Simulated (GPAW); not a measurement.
# SnS (Pnma) in GPAW: convergence with empty bands an atom in the response

Aim: find how far empty bands an atom in the response must go before the results for SnS settle, at LDA. This setting moves, with any that are tied to it; all else stays.

Everything below comes from runs of GPAW 26.7.0. Logs are shortened: lines on timing, memory, paths and dates and some standing lists are left out, and cuts for length are marked. The log counts tension as positive stress, the text compression.

**1. The cell of the first run**

It takes space group Pnma (No. 62, orthorhombic). Conventional cell: a = 11.049 Å, b = 3.933 Å, c = 4.275 Å, α = 90.00°, β = 90.00°, γ = 90.00°. Around Sn (site symmetry m) lie 3 S at 2.59 to 2.63 Å. S (site symmetry m) is surrounded by 3 Sn at 2.59 to 2.63 Å.

The cell isn't the ideal one: volume scaled by 0.96.

**2. With empty bands an atom in the response 2**

run.py reads:

```python
import numpy as np
from ase.dft.bandgap import bandgap
from ase.io import read, write
from gpaw import GPAW, PW
from gpaw.response.df import DielectricFunction

atoms = read('SnS.xyz')

calc = GPAW(mode=PW(450),
            xc='LDA',
            kpts={'size': (2, 4, 3), 'gamma': True},
            occupations={'name': 'fermi-dirac', 'width': 0.001},
            nbands=62,
            convergence={'density': 1e-06},
            maxiter=150,
            txt='gpaw.txt')
atoms.calc = calc
energy = atoms.get_potential_energy()
calc.write('gs.gpw')
write('result.traj', atoms)
print(f'Energy: {energy:.6f} eV')
print('Fermi level:', round(calc.get_fermi_level(), 4), 'eV')
print(f'Gap: {bandgap(calc)[0]:.4f} eV, direct: {bandgap(calc, direct=True)[0]:.4f} eV')

for size in [(2, 3, 3)]:
    name = 'x'.join(str(n) for n in size)
    dense = calc.fixed_density(kpts={'size': size, 'gamma': True},
                               nbands=62, convergence={'bands': 56, 'eigenstates': 1e-7},
                               update_fermi_level=True, txt=f'dense-{name}.txt')
    dense.write(f'{name}.gpw', mode='all')
    df = DielectricFunction(f'{name}.gpw', frequencies=np.array([0.0]), hilbert=False, eta=0.001,
                            ecut=80, nbands=56, intraband=False, txt=f'df-{name}.txt')
    for xc in ['RPA']:
        for direction in ['x', 'y', 'z', [0, 1, 1], [1, 0, 1], [1, 1, 0]]:
            e0, e = df.get_macroscopic_dielectric_constant(xc=xc, direction=direction)
            print(f'{name} {xc} {direction}: {e0:.4f} without, {e:.4f} with local fields')
```

SnS.xyz reads:

```xyz
8
Lattice="11.0486300930 0.0000000000 0.0000000000 0.0000000000 3.9331150161 0.0000000000 0.0000000000 0.0000000000 4.2754252521" Properties=species:S:1:pos:R:3 pbc="T T T"
Sn     9.7294236599      2.9498362621      3.7632293069
Sn     6.8435214796      0.9832787540      1.6255166808
Sn     4.2051086134      2.9498362621      2.6499085713
Sn     1.3192064331      0.9832787540      0.5121959452
S      1.6484556099      2.9498362621      2.2262139288
S      3.8758594366      0.9832787540      0.0885013027
S      7.1727706564      2.9498362621      4.1869239494
S      9.4001744831      0.9832787540      2.0492113233
```

Potentials or basis: the program's PAW data sets (release 1.2.1) made for this functional, pw.

The run is started by

```console
$ OMP_NUM_THREADS=1 python run.py
```

gpaw.txt:

```text
__  _  _
 | _ |_)|_||  |
 |__||  | ||/\| - 26.7.0

Input parameters:
  mode=PW(ecut=450.00000000000006),
  convergence={'density': 1e-06},
  kpts=MonkhorstPack(size=(2, 4, 3), gamma=True),
  maxiter=150,
  nbands=62,
  occupations=Occupations(name='fermi-dirac', width=0.001),
  xc=XC(name='LDA')

Diagonalizing LCAO Hamiltonian
Converting LCAO to pw mode
   .--------------------------.
  /|                S     Sn  |
 * |         Sn               |
 | |   S                      |
 | |                    S     |
 | .--------------Sn----------.
 |/  Sn    S                 /
 *--------------------------*

Atoms  # Å, Bohr magnetons
|   | symbol |        x |        y |        z |    initial magnetic moments |
|---|--------|----------|----------|----------|-----------------------------|
| 0 |     Sn | 9.729424 | 2.949836 | 3.763229 | ( 0.0000,  0.0000,  0.0000) |
| 1 |     Sn | 6.843521 | 0.983279 | 1.625517 | ( 0.0000,  0.0000,  0.0000) |
| 2 |     Sn | 4.205109 | 2.949836 | 2.649909 | ( 0.0000,  0.0000,  0.0000) |
| 3 |     Sn | 1.319206 | 0.983279 | 0.512196 | ( 0.0000,  0.0000,  0.0000) |
| 4 |      S | 1.648456 | 2.949836 | 2.226214 | ( 0.0000,  0.0000,  0.0000) |
| 5 |      S | 3.875859 | 0.983279 | 0.088501 | ( 0.0000,  0.0000,  0.0000) |
| 6 |      S | 7.172771 | 2.949836 | 4.186924 | ( 0.0000,  0.0000,  0.0000) |
| 7 |      S | 9.400174 | 0.983279 | 2.049211 | ( 0.0000,  0.0000,  0.0000) |

Unit cell  # Å
| periodic |         x |        y |        z |   lengths |    angles |
|----------|-----------|----------|----------|-----------|-----------|
|      yes | 11.048630 | 0.000000 | 0.000000 | 11.048630 | 90.000000 |
|      yes |  0.000000 | 3.933115 | 0.000000 |  3.933115 | 90.000000 |
|      yes |  0.000000 | 0.000000 | 4.275425 |  4.275425 | 90.000000 |

Number of symmetries: 2
Symmetry operations  # r_c * U_cc + t_c -> r_c
|   | kind |            matrix            |
|---|------|------------------------------|
| 0 |  E   |  1, 0, 0,  0, 1, 0,  0, 0, 1 |
| 1 |  i   | -1, 0, 0,  0,-1, 0,  0, 0,-1 |

BZ-sampling:
  Number of BZ points: 24
  Number of IBZ points: 14

  Monkhorst-Pack size: [2, 4, 3]
  Monkhorst-Pack shift: [0.25, 0.125, 0.0]

K-points  # in reciprocal-cell coordinates
|     |                                coordinates |     weight |
|-----|--------------------------------------------|------------|
|   0 | (  0.00000000,   0.00000000,   0.00000000) | 0.04166667 |
|   1 | (  0.00000000,   0.00000000,   0.33333333) | 0.08333333 |
|   2 | (  0.00000000,   0.25000000,  -0.33333333) | 0.08333333 |
|   3 | (  0.00000000,   0.25000000,   0.00000000) | 0.08333333 |
|   4 | (  0.00000000,   0.25000000,   0.33333333) | 0.08333333 |
|   5 | (  0.00000000,   0.50000000,   0.00000000) | 0.04166667 |
|   6 | (  0.00000000,   0.50000000,   0.33333333) | 0.08333333 |
|   7 | (  0.50000000,   0.00000000,   0.00000000) | 0.04166667 |
|   8 | (  0.50000000,   0.00000000,   0.33333333) | 0.08333333 |
|   9 | (  0.50000000,   0.25000000,  -0.33333333) | 0.08333333 |
| ... |                                            |            |
|  13 | (  0.50000000,   0.50000000,   0.33333333) | 0.08333333 |

Plane wave coefficients: 4082
Cutoff: 450.00000000000006 eV

Spin-components: 1 (collinear spins)
Bands:           62
Projectors:      44
Spin-degeneracy: 2
Datatype:        complex128

Parallelization:
  kpt:    1
  domain: 1
  band:   1

Density:
  Valence electrons: 80.0
  Components: 1
  Grid points: [56 20 21]
  Charge: 0.0  # |e|

Potential:
  Grid points: [56 20 21]

species:
  Sn:
    name:    Tin
    Z:       50.0
    valence: 14
    core:    36
    charge:  0.0  # [|e|]
    compensation charges:
      type: gauss
      rc: 0.38  # [Å]
      lmax: 2
    cutoffs:
      filter: 2.23  # [Å]
      core: 2.35  # [Å]
    projectors
    | kind |    occ | energy [eV] | rcut [Å] |
    |------|--------|-------------|----------|
    |   5s |  2.000 |     -10.799 |    1.201 |
    |   5p |  2.000 |      -3.869 |    1.270 |
    |   4d | 10.000 |     -25.910 |    1.185 |
    |    s |        |      16.413 |    1.201 |
    |    p |        |      23.342 |    1.270 |
    |    d |        |       1.302 |    1.185 |

    Using partial waves for Sn as LCAO basis

  S:
    name:    Sulfur
    Z:       16.0
    valence: 6
    core:    10
    charge:  0.0  # [|e|]
    compensation charges:
      type: gauss
      rc: 0.24  # [Å]
      lmax: 2
    cutoffs:
      filter: 1.77  # [Å]
      core: 1.66  # [Å]
    projectors
    | kind |    occ | energy [eV] | rcut [Å] |
    |------|--------|-------------|----------|
    |   3s |  2.000 |     -17.278 |    0.974 |
    |   3p |  4.000 |      -7.106 |    0.979 |
    |    s |        |       9.933 |    0.974 |
    |    p |        |      20.105 |    0.979 |
    |    d |        |       0.000 |    0.900 |

    Using partial waves for S as LCAO basis

Reference energy: -714760.683018  # eV

eigensolver:
  PPCG
  Converge bands: occupied
  niter=2

density mixing:
  MSR1-Mixer
  Pratt-step length: 0.05
  Maximum mixing coefficient: 0.75
  Old densities: 10
  SVD Regularization: 0.005
  Good broyden scale: 1.0
  Trust region scale: 1.0
  Backstep threshold: 4.0
  History deletion threshold: 6.0
  Fourier metric: weight=20.0, sigma=0.015

occupation numbers:
  Fermi-Dirac:
    width: 0.0010  # eV

poisson solver:
  ecut: 3600.0000000000005  # eV

xc functional:
  name: None

convergence criteria:
- Maximum integral of absolute [dens]ity change: 1e-06 electrons / valence electron
- Maximum [total energy] change in last 3 cyles: 0.0005 eV / valence electron
- Maximum integral of absolute [eigenst]ate change: 4e-08 eV^2 / valence electron
maximum number of iterations: 150

SCF iterations
|iter     | |      energy | eigst |  dens |
|---------|-|-------------|-------|-------|
|iter:   1| |  -42.232538 | +0.15 |       |
|iter:   2| |  -42.089754 | -1.40 | -1.26 |
|iter:   3| |  -41.355140 | -1.70 | -1.31 |
|iter:   4| |  -41.263610 | -2.28 | -1.74 |
|iter:   5| |  -41.254862 | -3.36 | -2.13 |
|iter:   6| |  -41.256339c| -4.12 | -2.56 |
|iter:   7| |  -41.254295c| -4.65 | -2.83 |
|iter:   8| |  -41.254240c| -5.70 | -3.25 |
|iter:   9| |  -41.254242c| -6.86 | -3.93 |
|iter:  10| |  -41.254242c| -7.76c| -4.52 |
|iter:  11| |  -41.254242c| -8.19c| -5.17 |
|iter:  12| |  -41.254242c| -8.47c| -5.60 |
|iter:  13| |  -41.254242c| -8.94c| -6.28c|

Converged in 13 steps
Energy contributions relative to reference atoms: (reference = -714760.683018)

Energy contributions:
  Kinetic:          50.223002
  Coulomb:         -49.349292
  Zero:              0.141787
  External:          0.000000
  Xc:              -42.269740
  Entropy:          -0.000000
  Spinorbit:         0.000000
  ----------------------------
  Free energy:     -41.254242
  Extrapolated:    -41.254242

dipole moment: (0.000030, 0.000011, 0.000012)  # |e|*Ang

Fermi level: 6.776
Eigenvalues  # (at kpt = [0.000, 0.000, 0.000])
| band index |      eig [eV] | occ [0-2] |
|------------|---------------|-----------|
|          0 |       -15.040 |     2.000 |
|        ... |               |           |
|         32 |         2.819 |     2.000 |
|         33 |         2.847 |     2.000 |
|         34 |         3.610 |     2.000 |
|         35 |         3.921 |     2.000 |
|         36 |         4.163 |     2.000 |
|         37 |         4.938 |     2.000 |
[... 8 lines left out ...]
|         46 |        10.196 |     0.000 |
|         47 |        11.175 |     0.000 |
|        ... |               |           |
|         61 |        15.327 |     0.000 |

Gap: 0.860 eV
Transition (v -> c):
  (s=0, k=1, n=39, [0.00, 0.00, 0.33]) -> (s=0, k=0, n=40, [0.00, 0.00, 0.00])
Direct/indirect transitions are different
Direct gap: 1.184 eV
Transition at: (s=0, k=1, n=39, [0.00, 0.00, 0.33])
# Writing to gs.gpw (mode='')
```

Wall time 2.5 min (1 thread of Arm Neoverse V1, shared host); peak memory 0.52 GiB.

What came out:

| Quantity | Value |
| --- | --- |
| Free energy | -41.2542 eV |
| Band gap on the k mesh | 0.86 eV, indirect (least direct gap 1.18 eV) |
| Electronic dielectric tensor (diagonal) | 20.92, 25.00, 17.82 |

**3. With empty bands an atom in the response 3**

run.py, as its differences from that of step 2:

```diff
@@ -27,3 +27,3 @@
     dense = calc.fixed_density(kpts={'size': size, 'gamma': True},
-                               nbands=62, convergence={'bands': 56, 'eigenstates': 1e-7},
+                               nbands=70, convergence={'bands': 64, 'eigenstates': 1e-7},
                                update_fermi_level=True, txt=f'dense-{name}.txt')
@@ -31,3 +31,3 @@
     df = DielectricFunction(f'{name}.gpw', frequencies=np.array([0.0]), hilbert=False, eta=0.001,
-                            ecut=80, nbands=56, intraband=False, txt=f'df-{name}.txt')
+                            ecut=80, nbands=64, intraband=False, txt=f'df-{name}.txt')
     for xc in ['RPA']:
```

SnS.xyz is that of step 2.

Potentials or basis: the program's PAW data sets (release 1.2.1) made for this functional, pw.

The run is started by

```console
$ OMP_NUM_THREADS=1 python run.py
```

Run time: 3.1 min. Hardware: 1 thread of Arm Neoverse V1, shared host; peak memory 0.54 GiB.

Results:

| Property | Result |
| --- | --- |
| Free energy | -41.2542 eV |
| Band gap on the k mesh | 0.86 eV, indirect (least direct gap 1.18 eV) |
| Electronic dielectric tensor (diagonal) | 21.05, 25.16, 18.04 |

**4. With empty bands an atom in the response 5**

run.py, as its differences from that of step 3:

```diff
@@ -27,3 +27,3 @@
     dense = calc.fixed_density(kpts={'size': size, 'gamma': True},
-                               nbands=70, convergence={'bands': 64, 'eigenstates': 1e-7},
+                               nbands=86, convergence={'bands': 80, 'eigenstates': 1e-7},
                                update_fermi_level=True, txt=f'dense-{name}.txt')
@@ -31,3 +31,3 @@
     df = DielectricFunction(f'{name}.gpw', frequencies=np.array([0.0]), hilbert=False, eta=0.001,
-                            ecut=80, nbands=64, intraband=False, txt=f'df-{name}.txt')
+                            ecut=80, nbands=80, intraband=False, txt=f'df-{name}.txt')
     for xc in ['RPA']:
```

SnS.xyz is that of step 3.

The run is started by

```console
$ OMP_NUM_THREADS=1 python run.py
```

Wall time 3.7 min (1 thread of Arm Neoverse V1, shared host); peak memory 0.56 GiB.

What came out:

```yaml
Free_energy: -41.2542 eV
Band_gap_on_the_k_mesh: 0.86 eV, indirect (least direct gap 1.18 eV)
Electronic_dielectric_tensor_diagonal: 21.11, 25.23, 18.12
```

**5. With empty bands an atom in the response 8**

run.py, as its differences from that of step 4:

```diff
@@ -27,3 +27,3 @@
     dense = calc.fixed_density(kpts={'size': size, 'gamma': True},
-                               nbands=86, convergence={'bands': 80, 'eigenstates': 1e-7},
+                               nbands=110, convergence={'bands': 104, 'eigenstates': 1e-7},
                                update_fermi_level=True, txt=f'dense-{name}.txt')
@@ -31,3 +31,3 @@
     df = DielectricFunction(f'{name}.gpw', frequencies=np.array([0.0]), hilbert=False, eta=0.001,
-                            ecut=80, nbands=80, intraband=False, txt=f'df-{name}.txt')
+                            ecut=80, nbands=104, intraband=False, txt=f'df-{name}.txt')
     for xc in ['RPA']:
```

SnS.xyz is that of step 4.

The run is started by

```console
$ OMP_NUM_THREADS=1 python run.py
```

Wall time 5.7 min (1 thread of Arm Neoverse V1, shared host); peak memory 0.6 GiB.

It converged, with:

* Free energy: -41.2542 eV
* Band gap on the k mesh: 0.86 eV, indirect (least direct gap 1.18 eV)
* Electronic dielectric tensor (diagonal): 21.15, 25.30, 18.18

**6. With empty bands an atom in the response 12**

run.py, as its differences from that of step 5:

```diff
@@ -27,3 +27,3 @@
     dense = calc.fixed_density(kpts={'size': size, 'gamma': True},
-                               nbands=110, convergence={'bands': 104, 'eigenstates': 1e-7},
+                               nbands=142, convergence={'bands': 136, 'eigenstates': 1e-7},
                                update_fermi_level=True, txt=f'dense-{name}.txt')
@@ -31,3 +31,3 @@
     df = DielectricFunction(f'{name}.gpw', frequencies=np.array([0.0]), hilbert=False, eta=0.001,
-                            ecut=80, nbands=104, intraband=False, txt=f'df-{name}.txt')
+                            ecut=80, nbands=136, intraband=False, txt=f'df-{name}.txt')
     for xc in ['RPA']:
```

SnS.xyz is that of step 5.

Potentials or basis: the program's PAW data sets (release 1.2.1) made for this functional, pw.

The run is started by

```console
$ OMP_NUM_THREADS=1 python run.py
```

Wall time 8 min (1 thread of Arm Neoverse V1, shared host); peak memory 0.66 GiB.

Results (log left out):

- Free energy: -41.2542 eV
- Band gap on the k mesh: 0.86 eV, indirect (least direct gap 1.18 eV)
- Electronic dielectric tensor (diagonal): 21.19, 25.36, 18.22

**7. With empty bands an atom in the response 18**

run.py, as its differences from that of step 6:

```diff
@@ -27,3 +27,3 @@
     dense = calc.fixed_density(kpts={'size': size, 'gamma': True},
-                               nbands=142, convergence={'bands': 136, 'eigenstates': 1e-7},
+                               nbands=190, convergence={'bands': 184, 'eigenstates': 1e-7},
                                update_fermi_level=True, txt=f'dense-{name}.txt')
@@ -31,3 +31,3 @@
     df = DielectricFunction(f'{name}.gpw', frequencies=np.array([0.0]), hilbert=False, eta=0.001,
-                            ecut=80, nbands=136, intraband=False, txt=f'df-{name}.txt')
+                            ecut=80, nbands=184, intraband=False, txt=f'df-{name}.txt')
     for xc in ['RPA']:
```

SnS.xyz is that of step 6.

The run is started by

```console
$ OMP_NUM_THREADS=1 python run.py
```

It took 11 min on 1 thread of Arm Neoverse V1, shared host; peak memory 0.74 GiB.

It converged, with:

```
Free energy                             : -41.2542 eV
Band gap on the k mesh                  : 0.86 eV, indirect (least direct gap 1.18 eV)
Electronic dielectric tensor (diagonal) : 21.22, 25.42, 18.25
```

**8. With empty bands an atom in the response 26**

run.py, as its differences from that of step 7:

```diff
@@ -27,3 +27,3 @@
     dense = calc.fixed_density(kpts={'size': size, 'gamma': True},
-                               nbands=190, convergence={'bands': 184, 'eigenstates': 1e-7},
+                               nbands=254, convergence={'bands': 248, 'eigenstates': 1e-7},
                                update_fermi_level=True, txt=f'dense-{name}.txt')
@@ -31,3 +31,3 @@
     df = DielectricFunction(f'{name}.gpw', frequencies=np.array([0.0]), hilbert=False, eta=0.001,
-                            ecut=80, nbands=184, intraband=False, txt=f'df-{name}.txt')
+                            ecut=80, nbands=248, intraband=False, txt=f'df-{name}.txt')
     for xc in ['RPA']:
```

SnS.xyz is that of step 7.

The run is started by

```console
$ OMP_NUM_THREADS=1 python run.py
```

It took 19 min on 1 thread of Arm Neoverse V1, shared host; peak memory 0.84 GiB.

The run converged. Its results:

```
Free energy                             : -41.2542 eV
Band gap on the k mesh                  : 0.86 eV, indirect (least direct gap 1.18 eV)
Electronic dielectric tensor (diagonal) : 21.23, 25.45, 18.27
```

**9. Result**

```
empty bands an atom in the response  dielectric constant  SCF cycles  CPU time (s)  peak memory (GiB)
                                  2               21.245          13           150               0.52
                                  3               21.415          13           180               0.54
                                  5               21.488          13           220               0.56
                                  8               21.546          13           340                0.6
                                 12               21.590          13           480               0.66
                                 18               21.630          13           670               0.74
                                 26               21.650          13          1100               0.84
```

Against the tightest run, the dielectric constant stays within 0.05 from 18 on. The tightest run that finished is the yardstick and may itself not be fully converged.

Caveats: all runs use coarse meshes; the long-wavelength limit can be off by a per cent or two; spin-orbit coupling is left out, which moves the levels of the heavy elements; an odd mesh through Γ misses points on the zone boundary, where band edges often lie.
